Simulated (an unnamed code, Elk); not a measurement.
**Code against code: CsH (Pm-3m)**

```
Cs H
1.0
     3.81841    0.00000    0.00000
     0.00000    3.81841    0.00000
     0.00000    0.00000    3.81841
Cs H
1 1
Direct
  0.00000 0.00000 0.00000
  0.50000 0.50000 0.50000
```

Cell and positions are as listed in the database, not relaxed. Both programs use PBEsol, scalar-relativistic bands, a 6×6×6 mesh for the density and a 12×12×12 mesh for the levels. Elk 11.2.3 with local patches: APW+lo, RKmax 7.5, extra and conduction local orbitals on the fine mesh. The unnamed code: LAPW with a basis error target of 1 meV/atom.

**Question.** Elk gives a gap of 2.460 eV and a least direct gap of 2.585 eV on the mesh. What does the unnamed code give?

**Answer.** 2.454 and 2.580 eV: differences of -6 and -5 meV.

**Question.** How do the interband spectra along x compare, as means of ε₂ over windows of 3 eV (independent particles; Gaussian lines of σ = 0.15 eV in the unnamed code, Lorentzian lines of half width 0.14 eV in Elk)?

**Answer.** 

```tsv
window (eV)	Elk	unnamed code	unnamed code/Elk
3 to 6	3.06	3.23	1.05
6 to 9	1.60	1.61	1.01
9 to 12	1.75	1.77	1.01
12 to 15	2.75	2.82	1.03
15 to 18	1.51	1.51	1.00
18 to 21	0.39	0.37	0.94
21 to 24	0.29	0.29	0.98
24 to 27	0.18	0.18	0.98
```

Lorentzian tails move some weight between windows, most of all next to a gap or a strong peak.

No band mass at Γ could be compared: the edges lie elsewhere.

Known limits: no spin-orbit coupling on heavy atoms; semilocal gaps are low, and what follows the gap (onsets, screening, light masses) shifts with it.

Time and hardware (inputs of 2 atoms): wall time on one thread of Intel Xeon 6975P-C (Granite Rapids). For example: PBEsol band structure in the unnamed code, 20 s. The hosts were shared with other jobs. The unnamed code was a development build.
